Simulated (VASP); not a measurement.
# H4CN2O (P-42_1m) in VASP: a series of runs, part 2 of 3

VASP 6.6.1.

**3. Electric field gradients, r2SCAN**

File POSCAR:

```
H4CN2O
1.0
    5.5780000000      0.0000000000      0.0000000000
    0.0000000000      5.5780000000      0.0000000000
    0.0000000000      0.0000000000      4.6860000000
H C N O
8 2 4 2
Direct
    0.2597083386      0.7597083386      0.2842262190
    0.7597083386      0.7402916614      0.7157737810
    0.7402916614      0.2402916614      0.2842262190
    0.2402916614      0.2597083386      0.7157737810
    0.1435799587      0.6435799587      0.9629343224
    0.6435799587      0.8564200413      0.0370656776
    0.8564200413      0.3564200413      0.9629343224
    0.3564200413      0.1435799587      0.0370656776
    0.0000000000      0.5000000000      0.3303045031
    0.5000000000      0.0000000000      0.6696954969
    0.1459769361      0.6459769361      0.1804114659
    0.6459769361      0.8540230639      0.8195885341
    0.8540230639      0.3540230639      0.1804114659
    0.3540230639      0.1459769361      0.8195885341
    0.0000000000      0.5000000000      0.6018858451
    0.5000000000      0.0000000000      0.3981141549
```

File INCAR.step1:

```
PREC = Accurate
ENCUT = 520
ISMEAR = -1
SIGMA = 0.02
LREAL = Auto
LASPH = T
NELM = 100
NBANDS = 38
GGA = PE
ALGO = Normal
EDIFF = 1E-4
LWAVE = T
LCHARG = F
```

File INCAR.step2:

```
PREC = Accurate
ENCUT = 520
EDIFF = 1E-8
ISMEAR = -1
SIGMA = 0.02
LREAL = Auto
LASPH = T
NELM = 100
ALGO = Normal
ISIF = 2
LWAVE = F
LCHARG = F
METAGGA = R2SCAN
LMIXTAU = T
LEFG = T
NBANDS = 38
ISTART = 1
```

File KPOINTS:

```
Automatic mesh
0
Gamma
  4 4 5
```

Potentials or basis: VASP PAW PBE potentials, release 64 (H, C, N, O).

On the command line:

```sh
$ cat potpaw_PBE.64/H/POTCAR potpaw_PBE.64/C/POTCAR potpaw_PBE.64/N/POTCAR potpaw_PBE.64/O/POTCAR > POTCAR
$ cp INCAR.step1 INCAR
$ mpirun -np 1 vasp_std > vasp.out
$ cp INCAR.step2 INCAR
$ mpirun -np 1 vasp_std > vasp.out
```

OUTCAR:

```text
PREC = Accurate
   ENCUT = 520
   EDIFF = 1E-8
   ISMEAR = -1
   LREAL = Auto
   LASPH = T
   NELM = 100
   ISIF = 2
   METAGGA = R2SCAN
   ISTART = 1

 ion  position               nearest neighbor table
   1  0.260  0.760  0.284-  11 1.02
   2  0.760  0.740  0.716-  12 1.02
   3  0.740  0.240  0.284-  13 1.02
   4  0.240  0.260  0.716-  14 1.02
   5  0.144  0.644  0.963-  11 1.02
   6  0.644  0.856  0.037-  12 1.02
   7  0.856  0.356  0.963-  13 1.02
   8  0.356  0.144  0.037-  14 1.02
   9  0.000  0.500  0.330-  15 1.27  13 1.35  11 1.35
  10  0.500  0.000  0.670-  16 1.27  14 1.35  12 1.35
  11  0.146  0.646  0.180-   5 1.02   1 1.02   9 1.35
  12  0.646  0.854  0.820-   6 1.02   2 1.02  10 1.35
  13  0.854  0.354  0.180-   7 1.02   3 1.02   9 1.35
  14  0.354  0.146  0.820-   8 1.02   4 1.02  10 1.35
  15  0.000  0.500  0.602-   9 1.27
  16  0.500  0.000  0.398-  10 1.27

  LATTYP: Found a simple tetragonal cell.
 ALAT       =     5.5780000000
 C/A-ratio  =     0.8400860523

  Lattice vectors:

 A1 = (   5.5780000000,   0.0000000000,   0.0000000000)
 A2 = (   0.0000000000,   5.5780000000,   0.0000000000)
 A3 = (   0.0000000000,   0.0000000000,   4.6860000000)

Analysis of symmetry for initial positions (statically):
=====================================================================
 Subroutine PRICEL returns:
 Original cell was already a primitive cell.

 Routine SETGRP: Setting up the symmetry group for a
 simple tetragonal supercell.

 Subroutine GETGRP returns: Found  8 space group operations
 (whereof  4 operations were pure point group operations)
 out of a pool of 16 trial point group operations.

The static configuration has the point symmetry S_4 .
 The point group associated with its full space group is D_2d.

[... 905 lines left out ...]
  energy-cutoff  :      520.00
  volume of cell :      145.80
      direct lattice vectors                 reciprocal lattice vectors
     5.578000000  0.000000000  0.000000000     0.179275726  0.000000000  0.000000000
     0.000000000  5.578000000  0.000000000     0.000000000  0.179275726  0.000000000
     0.000000000  0.000000000  4.686000000     0.000000000  0.000000000  0.213401622

 POSITION                                       TOTAL-FORCE (eV/Angst)
 -----------------------------------------------------------------------------------
      1.44865      4.23765      1.33188        -0.181828     -0.181828     -0.121183
      4.23765      4.12935      3.35412        -0.181828      0.181828      0.121183
      4.12935      1.34035      1.33188         0.181828      0.181828     -0.121183
      1.34035      1.44865      3.35412         0.181828     -0.181828      0.121183
      0.80089      3.58989      4.51231        -0.011114     -0.011114      0.268708
      3.58989      4.77711      0.17369        -0.011114      0.011114     -0.268708
[... 8 lines left out ...]
      0.00000      2.78900      2.82044        -0.000000     -0.000000     -0.176697
      2.78900      0.00000      1.86556        -0.000000     -0.000000      0.176697
 -----------------------------------------------------------------------------------
    total drift:                               -0.000000     -0.000000     -0.000000

  FREE ENERGIE OF THE ION-ELECTRON SYSTEM (eV)
  ---------------------------------------------------
  free  energy   TOTEN  =      -104.8092525926 eV

  energy  without entropy=     -104.8092525926  energy(sigma->0) =     -104.80925259

 Electric field gradients (V/A^2)
---------------------------------------------------------------------
 ion       V_xx      V_yy      V_zz      V_xy      V_xz      V_yz
---------------------------------------------------------------------
   1       1.085     1.085    -2.170    20.313    13.629    13.629
   2       1.085     1.085    -2.170   -20.313   -13.629    13.629
   3       1.085     1.085    -2.170    20.313   -13.629   -13.629
   4       1.085     1.085    -2.170   -20.313    13.629   -13.629
   5     -16.442   -16.442    32.884     3.111     0.089     0.089
   6     -16.442   -16.442    32.884    -3.111    -0.089     0.089
[... 8 lines left out ...]
  15     -63.967   -63.967   127.935   -62.334     0.000    -0.000
  16     -63.967   -63.967   127.935    62.334    -0.000     0.000
---------------------------------------------------------------------

 Electric field gradients after diagonalization (V/A^2)
 (convention: |V_zz| > |V_xx| > |V_yy|)
----------------------------------------------------------------------
 ion       V_xx      V_yy      V_zz     asymmetry (V_yy - V_xx)/ V_zz
----------------------------------------------------------------------
   1     -19.228   -12.977    32.205       0.194
   2     -19.228   -12.977    32.205       0.194
   3     -19.228   -12.977    32.205       0.194
   4     -19.228   -12.977    32.205       0.194
   5     -19.553   -13.332    32.885       0.189
   6     -19.553   -13.332    32.885       0.189
[... 8 lines left out ...]
  15    -126.301    -1.634   127.935       0.974
  16    -126.301    -1.634   127.935       0.974
----------------------------------------------------------------------

           NMR quadrupolar parameters

 Cq : quadrupolar parameter    Cq=e*Q*V_zz/h
 eta: asymmetry parameters     (V_yy - V_xx)/ V_zz
 Q  : nuclear electric quadrupole moment in mb (millibarn)
----------------------------------------------------------------------
 ion       Cq(MHz)       eta       Q (mb)
----------------------------------------------------------------------
   1       0.078       0.194       1.000
   2       0.078       0.194       1.000
   3       0.078       0.194       1.000
   4       0.078       0.194       1.000
   5       0.080       0.189       1.000
   6       0.080       0.189       1.000
[... 8 lines left out ...]
  15       0.309       0.974       1.000
  16       0.309       0.974       1.000
----------------------------------------------------------------------
```

OSZICAR.step1:

```text
N       E                     dE             d eps       ncg     rms          rms(c)
DAV:   1     0.252968106340E+03    0.25297E+03   -0.23659E+04  1368   0.114E+03
DAV:   2    -0.835251107504E+02   -0.33649E+03   -0.32268E+03  1860   0.272E+02
DAV:   3    -0.105648043852E+03   -0.22123E+02   -0.21999E+02  1696   0.734E+01
DAV:   4    -0.105927819750E+03   -0.27978E+00   -0.27943E+00  1746   0.937E+00
DAV:   5    -0.105933240267E+03   -0.54205E-02   -0.54195E-02  1714   0.120E+00    0.186E+01
DAV:   6    -0.978652515173E+02    0.80680E+01   -0.19756E+01  1636   0.219E+01    0.819E+00
DAV:   7    -0.974558677911E+02    0.40938E+00   -0.15084E+00  1666   0.617E+00    0.507E+00
DAV:   8    -0.973666179559E+02    0.89250E-01   -0.33503E-01  1702   0.280E+00    0.103E+00
DAV:   9    -0.973646239514E+02    0.19940E-02   -0.25830E-02  1684   0.962E-01    0.325E-01
DAV:  10    -0.973670026859E+02   -0.23787E-02   -0.56034E-03  1538   0.420E-01    0.109E-01
DAV:  11    -0.973675425965E+02   -0.53991E-03   -0.42831E-04  1524   0.131E-01    0.431E-02
DAV:  12    -0.973677077632E+02   -0.16517E-03   -0.16959E-04  1188   0.820E-02    0.138E-02
DAV:  13    -0.973677241182E+02   -0.16355E-04   -0.27786E-05  1148   0.326E-02
   1 F= -.97367724E+02 E0= -.97367724E+02  d E =-.219940E-12
```

Wall time 7.8 min (1 thread of Intel Xeon Platinum 8259CL at 2.50GHz (Skylake/Cascade Lake), shared host); peak memory 0.29 GiB.

Results:

```yaml
Free_energy: -104.8093 eV
Pressure: -1.9 GPa
Largest_force: 0.284 eV/Å
Band_gap_on_the_k_mesh: 5.56 eV, direct
```

Forces on the atoms (eV/Å):
```
H   -0.182 -0.182 -0.121
H   -0.182  0.182  0.121
H    0.182  0.182 -0.121
H    0.182 -0.182  0.121
H   -0.011 -0.011  0.269
H   -0.011  0.011 -0.269
H    0.011  0.011  0.269
H    0.011 -0.011 -0.269
C    0.000  0.000 -0.108
C    0.000  0.000  0.108
N    0.034  0.034 -0.019
N    0.034 -0.034  0.019
N   -0.034 -0.034 -0.019
N   -0.034  0.034  0.019
O    0.000  0.000 -0.177
O    0.000  0.000  0.177
```

Levels at points of the mesh, in eV from the valence-band top:
```tsv
k point	band 22	band 23	band 24	band 25	band 26	band 27
(0.00, 0.00, 0.00)	-0.64	-0.64	0.00	5.56	6.42	6.42
(0.50, 0.00, 0.00)	-0.77	-0.32	-0.32	6.16	6.16	7.22
(0.50, 0.50, 0.00)	-0.69	-0.25	-0.25	6.05	6.05	7.64
```

Electric field gradients, principal values (V/Å²):
| atom | Vxx | Vyy | Vzz |
| --- | --- | --- | --- |
| 1 H | -12.977 | -19.228 | 32.205 |
| 2 H | -12.977 | -19.228 | 32.205 |
| 3 H | -12.977 | -19.228 | 32.205 |
| 4 H | -12.977 | -19.228 | 32.205 |
| 5 H | -13.332 | -19.553 | 32.885 |
| 6 H | -13.332 | -19.553 | 32.885 |
| 7 H | -13.332 | -19.553 | 32.885 |
| 8 H | -13.332 | -19.553 | 32.885 |
| 9 C | -18.105 | -20.110 | 38.215 |
| 10 C | -18.105 | -20.110 | 38.215 |
| 11 N | 26.385 | 50.587 | -76.972 |
| 12 N | 26.385 | 50.587 | -76.972 |
| 13 N | 26.385 | 50.587 | -76.972 |
| 14 N | 26.385 | 50.587 | -76.972 |
| 15 O | -1.634 | -126.301 | 127.935 |
| 16 O | -1.634 | -126.301 | 127.935 |

Caveat: the PAW data sets were made with another functional, which shifts forces and pressure a little; an odd mesh through Γ misses points on the zone boundary, where band edges often lie.

(Continued in part 3 of 3.)
